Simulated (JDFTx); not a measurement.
Crystal: Ag2S.

```
Ag S
1.0
     0.00000    3.12399    3.12399
     3.12399    0.00000    3.12399
     3.12399    3.12399    0.00000
Ag S
2 1
Direct
  0.25000 0.25000 0.25000
  0.75000 0.75000 0.75000
  0.00000 0.00000 0.00000
```

The cell is a database's computed one.

- Program: JDFTx 1.7.0 (patched build)
- Task: relaxation of cell and atoms
- Functional: RPBE
- Potentials or basis: PseudoDojo-SR-PBE-0.5-standard
- Cutoff: 1116 eV
- Density cutoff: 8925 eV
- k mesh: 7 × 7 × 7
- Occupations: fermi-dirac, width 0.05 eV
- Spin: no spin polarisation

At the start: pressure 2.5 GPa; volume 20.33 Å³/atom.

Task: How do energy, volume and symmetry change on relaxing?

Result: Over 5 steps the energy falls by 6.1 meV/atom and the volume is 21.15 Å³/atom (+4.1 %); space group Fm-3m (No. 225, to 0.05 Å).

Step by step:
```csv
step,energy change (eV),largest force (eV/Å),pressure (GPa),volume (Å³)
1,0.0000,0.0000,2.46,60.98
2,-0.0049,0.0000,2.10,61.32
3,-0.0184,0.0000,0.02,63.44
4,-0.0184,0.0000,0.00,63.46
5,-0.0184,0.0000,0.00,63.46
```

Final structure:
```yaml
crystal:
  lattice:
    - [0.00000, 3.16581, 3.16581]
    - [3.16581, 0.00000, 3.16581]
    - [3.16581, 3.16581, 0.00000]
  atoms:
    - { symbol: Ag, position: [0.25000, 0.25000, 0.25000] }
    - { symbol: Ag, position: [0.75000, 0.75000, 0.75000] }
    - { symbol: S, position: [0.00000, 0.00000, 0.00000] }
```

Caveat: the potentials were made for another functional, which shifts forces and pressure.

The RPBE cell relaxation behind this (3 atoms in its input) took 7 min of wall time on one thread of Intel Xeon Platinum 8488C (Sapphire Rapids). Launch command: `jdftx -c 1 -i Ag2S.in -o Ag2S.out`. The host was shared with other jobs.
